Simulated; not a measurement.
## How far is PAW off for ZrRh?

```
CELL_PARAMETERS angstrom
3.29500 0.01648 0.01648
0.01648 3.29500 0.01648
0.01648 0.01648 3.29500
ATOMIC_POSITIONS crystal
Zr 0.50000 0.50000 0.50000
Rh 0.00000 0.00000 0.00000
```

Atoms are numbered in the order listed.

Conventional cell: a = 4.637 Å, b = 4.637 Å, c = 5.764 Å, α = 90.00°, β = 90.00°, γ = 120.00°. Zr (atom 1) has 8 Rh at 2.84 to 2.88 Å as nearest neighbours. Rh (atom 2) has 8 Zr at 2.84 to 2.88 Å as nearest neighbours.

The cell is COD entry 1523579, as deposited and not checked against the literature; nothing was relaxed. The listed cell was then made from it by scaling, straining or moving an atom.

Spin polarisation is left out, and whether a magnetic state lies lower isn't shown here.

All numbers are computed: DFT, PBE, PAW with the program's default frozen-core files, scalar-relativistic; DFT, PBE, all-electron PAW with datasets made for the crystal, scalar-relativistic; DFT, PBE, all-electron LAPW, scalar-relativistic.

For PAW: a Γ-centred 10×10×10 k mesh, Fermi–Dirac smearing of 0.03 eV, cutoff 420 eV, no spin polarisation. The crystal-made all-electron datasets (AE datasets) take a cutoff of 260 eV at this cell. LAPW targets a basis error of 0.25 meV/atom. The runs share mesh, smearing and spin set-up. Plane-wave (PAW) pressures include the program's estimate of the Pulay term.

Stress and pressure are positive in compression.

The change that made this cell: equal xy, yz and zx engineering shear strains of +1 %.

Spin–orbit coupling is left out, which moves gradients at and beside heavy atoms by some per cent and at worst by a factor of two.

In a metal, gradients converge slowly with the k mesh: the values move by tens of per cent from one mesh to another, at times in sign, so only the comparison on one mesh counts.

```csv
quantity,PAW,AE datasets,LAPW
pressure (GPa),-0.27,-0.27,-0.27
stress yz (GPa),-0.44,-0.44,-0.44
stress xz (GPa),-0.44,-0.44,-0.44
stress xy (GPa),-0.44,-0.44,-0.44
field gradient Vzz at Rh2 (10²¹ V/m²),-0.69,-0.70,–
```

PAW's pressure differs from the LAPW value by about 0.01 GPa or less. Datasets made for the crystal and LAPW share parts of one code, so their agreement isn't an independent check.

Run times: 3 timed runs behind this (inputs of 2 atoms) took 3.9 to 31 s of wall time each, on one thread (processor not recorded). The program was a development build.
